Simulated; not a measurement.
Cs2LiInCl6: the gap against volume

Cs2LiInCl6, Fm-3m, a = 10.494 Å. The structure is a Materials Project entry; whether it is the stable form wasn't checked. The program: PBE, PAW, 420 eV, Γ-centred 4×4×4 mesh on 10 atoms, Gaussian smearing 0.02 eV; no spin polarisation. Shape and atoms are relaxed at each volume; x = ln(V/V0) with V0 = 28.887 Å³/atom. The gap is read at the mesh points alone.

| x | gap y (eV) |
| --- | --- |
| -0.1278 | 2.939 |
| -0.0943 | ? |
| -0.0619 | 2.828 |
| -0.0305 | 2.785 |
| 0.0000 | 2.748 |
| 0.0296 | 2.718 |
| 0.0583 | 2.694 |
| 0.0953 | 2.668 |

Q: Fit a straight line to the other rows, give the volume deformation potential of the gap and its pressure coefficient, and predict the missing gap. B0 = 19.4 GPa.

A: Means x = -0.005286, y = 2.7686; Σ(Δx)² = 0.03426, ΣΔxΔy = -0.04139; the slope is their ratio. y = 2.7622 − 1.2082 x. The slope is the deformation potential a = dE_g/d ln V = -1.21 eV, and dE_g/dP = −a/B0 = 62.3 meV/GPa. With a term in x² added, the coefficient of x becomes -1.116, 8 % less, which shows how far this figure hangs on the form. At x = -0.0943 the fit asked for gives 2.876 eV. The run gave 2.879 eV, so the fit is 0.003 eV too low, within the rms miss on the fitted rows (0.015 eV): the form describes this series only roughly.

Spin-orbit coupling is left out, which matters for the bands of heavy elements. Semilocal functionals give gaps under the measured ones; changes of the gap mostly carry over better.

Cost: 8 runs of about 6.2 core-minutes in all, on AMD EPYC (Zen 3) (shared hosts).